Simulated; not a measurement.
Input and command of a calculation (plane waves; scalar-relativistic PAW potentials unless the input names others):

```yaml
crystal:
  lattice:
    - [3.9221596159, 0.0, 0.0]
    - [-1.961079808, 3.3966898651, 0.0]
    - [0.0, 0.0, 25.3697305469]
  atoms:
    - { symbol: Ga, position: [0.6666666667, 0.3333333333, 0.2956278935] }
    - { symbol: P, position: [0.0, 0.0, 0.32522796] }
    - { symbol: Ga, position: [0.0, 0.0, 0.4180863311] }
    - { symbol: As, position: [0.3333333333, 0.6666666667, 0.4517628924] }
    - { symbol: Ga, position: [0.3333333333, 0.6666666667, 0.5482371076] }
    - { symbol: P, position: [0.6666666667, 0.3333333333, 0.5778371741] }
    - { symbol: Ga, position: [0.6666666667, 0.3333333333, 0.6706955453] }
    - { symbol: As, position: [0.0, 0.0, 0.7043721065] }
basis:
  ecutwfc: 420
kpoints:
  mp_grid: { grid: [9, 9, 1] }
hamiltonian:
  xc: lda
scf:
  occupations: { method: gaussian, width: 1.0 }
  max_iter: 60
output:
  forces: true
  eigenvalues: true
  stress: true
efield:
  axis: 3
  dipole_correction: true
  ramp_width: 0.04
```

```bash
dft run input.yaml --threads 1 --pin off --max-ram 2560MiB --backend cpu --events-out ev --progress --plain --runs-dir out
```

Abridged log:
```
Basis set: ecut = 420 eV, 6721 PW (Γ)
Bands: 66, of which v1, the nominal top of the filled ones, is band 46 counted from 1 (45 counted from 0)
Symmetry: 6 space group operations
k-points: 12 of 81 (time reversal used)
SCF iter   1: F=—  HF=-25828.534753 eV  |F-HF|=—  |Δ(HF+E_count)|=         —  Δρ=6.34e-3  dr2=2.10e0  ethr=1.77e-3  p=-0.146 e·Å  D=-7.82e-2 V/Å  ΔV_dip=1.98 eV  dr2_dipole=1.76e0  V_vac-E_F(+/−)=5.78/3.79 eV  ⟨swp⟩=8.3  Hψ=3592  notcnv=0
efield: sawtooth ramp at fractional position 0.9800 (placed from the atoms, in the widest stretch of the axis that holds none; the zero of the levels goes with the place), width 0.0400; the density the first Hamiltonian is built on has a dipole p = -0.146 e·Å; the dipole correction subtracts the counter field D = -7.82e-2 V/Å, which shifts the + side's vacuum level by +1.98 eV against the − side's; the planar-averaged density in the ramp window peaks in size at 6.1e-5 e/Å³
SCF iter   2: F=—  HF=-25828.446133 eV  |F-HF|=—  |Δ(HF+E_count)|=   8.86e-2  Δρ=1.65e-3  dr2=3.48e-2  ethr=1.77e-3  p=-0.110 e·Å  D=-5.90e-2 V/Å  ΔV_dip=1.50 eV  dr2_dipole=2.25e-2  V_vac-E_F(+/−)=5.63/4.13 eV  ⟨swp⟩=1.0  Hψ=912  notcnv=0
SCF iter   3: F=—  HF=-25828.444881 eV  |F-HF|=—  |Δ(HF+E_count)|=   1.25e-3  Δρ=1.22e-3  dr2=1.74e-2  ethr=3.79e-5  p=-0.101 e·Å  D=-5.41e-2 V/Å  ΔV_dip=1.37 eV  dr2_dipole=8.90e-3  V_vac-E_F(+/−)=5.62/4.25 eV  ⟨swp⟩=2.0  Hψ=1316  notcnv=0
SCF iter   4: F=—  HF=-25828.441111 eV  |F-HF|=—  |Δ(HF+E_count)|=   3.77e-3  Δρ=4.29e-4  dr2=7.27e-4  ethr=1.89e-5  p=-0.098 e·Å  D=-5.27e-2 V/Å  ΔV_dip=1.34 eV  dr2_dipole=6.66e-5  V_vac-E_F(+/−)=5.61/4.27 eV  ⟨swp⟩=2.0  Hψ=1315  notcnv=0
SCF iter   5: F=—  HF=-25828.440701 eV  |F-HF|=—  |Δ(HF+E_count)|=   4.10e-4  Δρ=1.08e-4  dr2=9.38e-5  ethr=7.90e-7  p=-0.097 e·Å  D=-5.20e-2 V/Å  ΔV_dip=1.32 eV  dr2_dipole=2.86e-5  V_vac-E_F(+/−)=5.61/4.29 eV  ⟨swp⟩=2.1  Hψ=1224  notcnv=0
SCF iter   6: F=—  HF=-25828.440702 eV  |F-HF|=—  |Δ(HF+E_count)|=   1.27e-6  Δρ=2.77e-5  dr2=8.57e-6  ethr=1.02e-7  p=-0.096 e·Å  D=-5.14e-2 V/Å  ΔV_dip=1.30 eV  dr2_dipole=5.22e-7  V_vac-E_F(+/−)=5.61/4.30 eV  ⟨swp⟩=2.0  Hψ=1244  notcnv=0
SCF iter   7: F=—  HF=-25828.440702 eV  |F-HF|=—  |Δ(HF+E_count)|=   5.16e-7  Δρ=9.68e-6  dr2=7.01e-7  ethr=9.31e-9  p=-0.096 e·Å  D=-5.12e-2 V/Å  ΔV_dip=1.30 eV  dr2_dipole=2.28e-10  V_vac-E_F(+/−)=5.61/4.31 eV  ⟨swp⟩=2.0  Hψ=1321  notcnv=0
SCF iter   8: F=-25828.440702 eV  HF=-25828.440702 eV  |F-HF|=7.74e-9  |Δ(HF+E_count)|=   4.21e-7  Δρ=3.49e-6  dr2=9.20e-8  ethr=1.09e-10  p=-0.096 e·Å  D=-5.11e-2 V/Å  ΔV_dip=1.30 eV  dr2_dipole=1.20e-9  V_vac-E_F(+/−)=5.61/4.31 eV  ⟨swp⟩=15.8  Hψ=4527  notcnv=0
SCF 1 converged in 8 iterations: F = -25828.440702 eV  dr2 = 9.20e-8
SCF converged after 8 iterations
Free energy (F): -25828.440702 eV
Harris-Foulkes:  -25828.440702 eV  (|F-HF|=7.74e-9)
Internal energy: -25827.224131 eV  (E = F + TS)
E sigma→0 (E₀):  -25827.832417 eV
Entropy (-TS):   -1.216571 eV (-152.071 meV/atom)
Fermi energy:    1.436327 eV
Dipole field:    D = -0.051179 V/Å  (p = -0.095593 e·Å, saw-weighted, corrected)
Work function:   Φ+ = 5.6066 eV   Φ− = 4.3082 eV
Levels:          The Fermi level and band energies are counted from a zero that moves with the ramp; work functions are not
--- Forces (eV/Å), atoms counted from 1 ---
  atom   1  Ga     0.00000000     0.00000000     0.34338348
  atom   2  P      0.00000000     0.00000000    -0.34762426
  atom   3  Ga     0.00000000     0.00000000     0.10575393
  atom   4  As     0.00000000     0.00000000    -0.10482102
  atom   5  Ga     0.00000000     0.00000000     0.20670796
  atom   6  P      0.00000000     0.00000000    -0.32493372
  atom   7  Ga     0.00000000     0.00000000     0.05640085
  atom   8  As     0.00000000     0.00000000     0.06505203
--- Stress (GPa, compression-positive) ---
       -1.265540       0.000000       0.000000
        0.000000      -1.265540       0.000000
        0.000000       0.000000      -0.064587
  P = ⅓ Tr σ = -0.8652 GPa (-8.652 kbar)
```

Q: What should be changed?

A: The fault is a smearing of electronvolts (scf.occupations: {"method": "gaussian", "width": 0.05} → {"method": "gaussian", "width": 1.0}, the first being the value of the sound run). Setting it back cures it. The run converged all the same, with an energy at zero smearing 26.15 meV/atom below the reference's, pressure -0.87 GPa (averaged over a cell that holds vacuum), largest force 0.348 eV/Å, no gap on the mesh, so convergence alone doesn't show that an input is right. A reference run from the same start on usual settings converged with pressure -1.01 GPa (averaged over a cell that holds vacuum), largest force 0.630 eV/Å, no gap on the mesh.

The run took 21 s on 1 thread of Arm Neoverse V2, with other jobs on the host, peak memory 0.56 GiB.